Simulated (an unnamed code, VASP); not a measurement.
This is a calculation of MgO2 for VASP 6.6.1.

Contents of INCAR:

```
PREC = Accurate
ENCUT = 580
EDIFF = 1E-6
ISMEAR = -1
SIGMA = 0.05
LREAL = F
LASPH = T
NELM = 100
ALGO = Normal
ISIF = 3
LWAVE = F
LCHARG = F
GGA = PE
IBRION = 2
NSW = 40
EDIFFG = -0.01
```

KPOINTS

```
regular mesh
0
Gamma
  6 6 6
```

File POSCAR:

```
MgO2
1.0
    4.8286124700      0.0000000000      0.0000000000
    0.0000000000      4.8286124700      0.0000000000
    0.0000000000      0.0000000000      4.8286124700
Mg O
4 8
Direct
    0.0000000000      0.0000000000      0.0000000000
    0.5000000000      0.0000000000      0.5000000000
    0.5000000000      0.5000000000      0.0000000000
    0.0000000000      0.5000000000      0.5000000000
    0.5894244400      0.9105755600      0.0894244400
    0.9105755600      0.0894244400      0.5894244400
    0.0894244400      0.5894244400      0.9105755600
    0.4105755600      0.4105755600      0.4105755600
    0.5894244400      0.5894244400      0.5894244400
    0.9105755600      0.4105755600      0.0894244400
    0.0894244400      0.9105755600      0.4105755600
    0.4105755600      0.0894244400      0.9105755600
```

Potentials or basis: VASP PAW PBE potentials, release 64 (Mg, O).

Command:

```bash
$ cat potpaw_PBE.64/Mg/POTCAR potpaw_PBE.64/O/POTCAR > POTCAR
$ mpirun -np 1 vasp_std > vasp.out
```

**Question.** Translate it to the unnamed code. Potentials there: unnamed-code PAW.

**Answer.** As run (the cutoff follows the program's own potentials):

input.yaml

```yaml
crystal:
  lattice:
    - [4.82861247, 0.0, 0.0]
    - [0.0, 4.82861247, 0.0]
    - [0.0, 0.0, 4.82861247]
  atoms:
    - { symbol: Mg, position: [0.0, 0.0, 0.0] }
    - { symbol: Mg, position: [0.5, 0.0, 0.5] }
    - { symbol: Mg, position: [0.5, 0.5, 0.0] }
    - { symbol: Mg, position: [0.0, 0.5, 0.5] }
    - { symbol: O, position: [0.58942444, 0.91057556, 0.08942444] }
    - { symbol: O, position: [0.91057556, 0.08942444, 0.58942444] }
    - { symbol: O, position: [0.08942444, 0.58942444, 0.91057556] }
    - { symbol: O, position: [0.41057556, 0.41057556, 0.41057556] }
    - { symbol: O, position: [0.58942444, 0.58942444, 0.58942444] }
    - { symbol: O, position: [0.91057556, 0.41057556, 0.08942444] }
    - { symbol: O, position: [0.08942444, 0.91057556, 0.41057556] }
    - { symbol: O, position: [0.41057556, 0.08942444, 0.91057556] }
hamiltonian:
  xc: pbe
  pseudopotentials: { kind: paw }
kpoints:
  mp_grid: { grid: [6, 6, 6] }
scf:
  occupations: { method: fermi_dirac, width: 0.05 }
output:
  forces: true
  stress: true
relax:
  f_tol: 0.01
  max_steps: 40
  cell: { stress_tol: 0.05 }
```

Potentials or basis: unnamed-code PAW.

Launch:

```console
$ dft run input.yaml --threads 4 --pin off --max-ram 11264MiB --backend cpu --events-out ev --progress --plain --runs-dir out
```

Both were run:

|  | VASP | unnamed code | unnamed code less VASP |
| --- | --- | --- | --- |
| relaxed volume (Å³/atom) | 9.73 | 9.77 | +0.048 |
| relaxed cell length with the largest relative difference (Å) | 4.887 | 4.895 | +0.0080 |
| energy change over the relaxation (meV/atom) | -5 | -7 | -1.6 |

The two sets of potentials don't hold the same shells in valence.

Caveats: the plane-wave basis is chosen anew once the cell has moved, so the energies of steps on either side of that aren't comparable (unnamed code); the pressure holds a Pulay correction of +0.8 GPa for the finite cutoff (unnamed code). A k mesh can miss the band edges.

Run times:

- unnamed code: 4.3 s of wall time on 4 threads of an AMD EPYC 9R45 (Zen 5), started by `dft run input.yaml --threads 4 --pin off --max-ram 11264MiB --backend cpu --events-out ev --progress --plain --runs-dir out`.

Each run was timed once on a shared host, so it is rough. The unnamed code's time covers its whole relaxation, of 7 steps. The unnamed code was a development build.
